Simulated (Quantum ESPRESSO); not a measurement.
# CuCl2 under changes of volume

One of the cells (29.413 Å³/atom); the others are scaled copies at fixed shape and fractional positions:

```
Cu Cl
1.0
     4.52065    0.00000    0.00000
     0.00000    4.52065    0.00000
     0.00000    0.00000    4.31771
Cu Cl
1 2
Direct
  0.00000 0.00000 0.00000
  0.00000 0.50000 0.00000
  0.50000 0.00000 0.00000
```

Measurements of this composition are mostly on another form, of space group No. 12.

| Quantity | Value |
| --- | --- |
| Program | Quantum ESPRESSO 7.5 |
| Functional | LDA |
| Potentials or basis | GBRV 1.5 LDA |
| Cutoff | 762 eV |
| Density cutoff | 6095 eV |
| k mesh | 6 × 6 × 6 |
| Occupations | fermi-dirac, width 0.05 eV |
| Spin | no spin polarisation |

```tsv
volume (Å³/atom)	energy over the lowest point (meV/atom)	pressure (GPa)
27.648	0.00	-1.2
28.236	5.61	-2.0
28.824	13.99	-2.7
29.413	24.79	-3.3
30.001	?	?
30.589	52.60	-4.4
31.177	69.08	-4.8
```

**Question.** What does the run at 30.001 Å³/atom give?

**Answer.** Energy over the lowest point 37.75 meV/atom; pressure -3.9 GPa.

Worked out: A Birch-Murnaghan fit of order 3 (a polynomial in V^(-2/3)) to the other rows has its minimum at 26.93 Å³/atom, just outside them, with B0 = V·E''(V) = 46 GPa and B' = 4.8 at fixed shape and positions, which overstates the stiffness. It gives 37.75 meV/atom at 30.001 Å³/atom, against the run's 37.75, and -dE/dV = -3.8 GPa, against -3.9.

Energies are extrapolated to zero smearing.

Caveats: an odd number of electrons without spin polarisation forces a metal; a magnetic or distorted state may lie lower; the run has no spin polarisation.

Cost: 7 timed runs behind this (LDA single point; inputs of 3 atoms) took 46 to 74 s of wall time each (median 65 s), on 2 MPI ranks of Intel Xeon Platinum 8375C (Ice Lake). Launch command: `OMP_NUM_THREADS=1 mpirun -n 2 pw.x -nk 2 -in pw.in > pw.out`. The hosts were shared, so the times are rough.
